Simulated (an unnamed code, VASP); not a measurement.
# NiH2O2 in VASP and in the unnamed code

```
Ni O H
1.0
     3.12680    0.00000    0.00000
    -1.56340    2.70789    0.00000
     0.00000    0.00000    4.60600
Ni O H
1 2 2
Cartesian
  0.0000 0.0000 0.0000
  1.5634 0.9026 3.6143
  0.0000 1.8053 0.9917
  1.5634 0.9026 2.5163
  0.0000 1.8053 2.0897
```

Alike in both runs: task single point; functional PBE; k mesh 10 × 10 × 6; occupations fermi-dirac, width 0.05 eV; collinear spin, ferromagnetic start.

```csv
,VASP,unnamed code
version,VASP 6.6.1,unnamed code
potentials or method,"VASP PAW PBE potentials, release 64 (Ni, O, H)",unnamed-code PAW
plane-wave cutoff (eV),520,420
valence electrons in the cell,24,32
```

```tsv
	VASP	unnamed code	unnamed code less VASP
gap on the k mesh at the Fermi level (eV)	0.91	0.95	+0.037
least direct gap on the mesh (eV)	1.31	1.35	+0.039
pressure (GPa)	-7.2	-7.2	+0.04
largest component of the traceless stress (GPa)	23.11	23.62	+0.513
rms of the force components (eV/Å)	1.889	1.923	+0.0337
net moment per atom (μB)	0.40	0.40	0.000
size of the moment on the site where the two differ most (μB)	0.17	0.10	-0.069
```

Site moments also hang on the region over which each program counts them. Atom by atom the forces differ by 0.034 eV/Å (rms over components). The two sets of potentials don't hold the same shells in valence.

Caveats: a cell with one magnetic atom can't hold antiferromagnetic order, which such compounds often take; forces of over 1 eV/Å show positions far from the minimum, so gaps and moduli don't describe the material at rest; the pressure holds a Pulay correction of +0.8 GPa for the finite cutoff (unnamed code). PBE gaps usually lie below the measured ones, often by a third to a half. A k mesh can miss the band edges.

Run times:

- unnamed code: 12 s of wall time on 2 threads of an Intel Xeon at 2.7 GHz, started by `dft run input.yaml --threads 2 --pin off --max-ram 5120MiB --backend cpu --events-out ev --progress --plain --runs-dir out`.

Each run was timed once on a shared host, so it is rough. A time includes anything else that the run computed. The unnamed code was a development build.
